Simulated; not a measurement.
Ti₃In: what symmetry allows forces and stress to be

```yaml
crystal:
  lattice:
    - [-2.04427, 2.04427, 4.36737]
    - [2.04427, -2.04427, 4.36737]
    - [2.04427, 2.04427, -4.36737]
  atoms:
    - { symbol: Ti, position: [0.75000, 0.25000, 0.50000] }
    - { symbol: Ti, position: [0.26101, 0.75000, 0.51101] }
    - { symbol: Ti, position: [0.50000, 0.50000, 0.00000] }
    - { symbol: In, position: [0.00000, 0.00000, 0.00000] }
```

Method: DFT PBEsol, scalar-relativistic, plane waves, PAW.

Cutoff 420 eV; k points 12×12×12 on the computed 4-atom cell (Γ-centred); Gaussian smearing, width 0.10 eV; no spin polarisation.

This distorted cell has space group Cm, with 2 operations.

Q: Without a calculation: in which directions can each atom feel a force?

A: A force must be left unchanged by every operation that keeps its atom in place, so it lies in the space that those operations leave fixed. Atoms that the group maps onto each other feel forces of one size.
| atom | site symmetry | operations at the site | equivalent to atom | allowed force (Cartesian) |
| --- | --- | --- | --- | --- |
| Ti1 | m | 2 | 1 | in the plane normal to (1.00, 0.00, 0.00) |
| Ti2 | m | 2 | 2 | in the plane normal to (1.00, 0.00, 0.00) |
| Ti3 | m | 2 | 3 | in the plane normal to (1.00, 0.00, 0.00) |
| In4 | m | 2 | 4 | in the plane normal to (1.00, 0.00, 0.00) |

That leaves 8 independent force components of 12, tied by 2 conditions that the forces sum to zero, so 6 remain. A relaxation in this cell that keeps the symmetry moves the atoms in these directions alone.

Q: And the stress tensor?

A: It must be invariant under the point group, which leaves 4 independent components: xz, xy vanish.

Q: Do the computed values obey this?

A: Yes. Forces (eV/Å):
```
Ti1  0.000  0.159 -0.001
Ti2  0.000 -0.319 -0.001
Ti3  0.000  0.082 -0.003
In4  0.000  0.077  0.005
```

Stress (GPa, compression positive, xx yy zz yz xz xy): -4.97 -4.96 -4.30 0.26 0.00 0.00. The program imposes the same operations on density, forces and stress, so this confirms the analysis and is no independent test of the calculation.

Run time: the PBEsol single point behind this (4 atoms in its input) needed 44 s of wall time on one thread (processor not recorded). The program was a development build.
